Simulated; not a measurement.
TlBiS₂, DFT, PBEsol, all-electron LAPW, scalar-relativistic, run on 1 thread of Arm Neoverse V2 on a shared host.

The structure is an experimental refinement, used without relaxation. The listed cell was then made from it by scaling, straining or moving an atom.

Command: `dft run input.yaml --threads 1 --pin off --max-ram 4096MiB --backend cpu --events-out ev --progress --plain --runs-dir out`

```yaml
crystal:
  lattice:
    - [2.136803158, 1.2781782019, 7.3230379996]
    - [-1.9672947378, 1.2371372229, 7.2819970206]
    - [0.0492116798, -2.2965953249, 7.2669749798]
  atoms:
    - { symbol: Tl, position: [0.5, 0.5, 0.5] }
    - { symbol: Bi, position: [0.0, 0.0, 0.0] }
    - { symbol: S, position: [0.2624, 0.2624, 0.2624] }
    - { symbol: S, position: [0.7376, 0.7376, 0.7376] }
kpoints:
  mp_grid: { grid: [8, 8, 8] }
  band_path:
    path:
      - [0.0, 0.0, 0.0]
      - [-0.5, -0.5, -0.5]
      - [0.5, 0.0, 0.0]
      - [0.0, 0.0, 0.0]
      - [0.0, 0.0, 0.5]
      - [0.0, -0.5, 0.0]
      - [0.0, 0.0, 0.0]
      - [0.5, 0.0, 0.5]
      - [-0.5, -0.5, 0.0]
    npoints: 5
scf:
  occupations: { method: fermi_dirac, width: 0.03 }
hamiltonian:
  xc: pbesol
  pseudopotentials: { kind: all_electron, lapw: { basis_error: 0.001 } }
output:
  forces: true
  stress: true
  eigenvalues: true
```

Task: How large is the problem that the program sets up?

Result: 260 irreducible k-points, 675 plane waves at Γ, 60 bands.

Task: Estimate the wall time and the peak memory.

Result: 4.3 min of wall time for 9 SCF iterations, with a peak of 2 GiB. Times on shared machines scatter by tens of per cent.
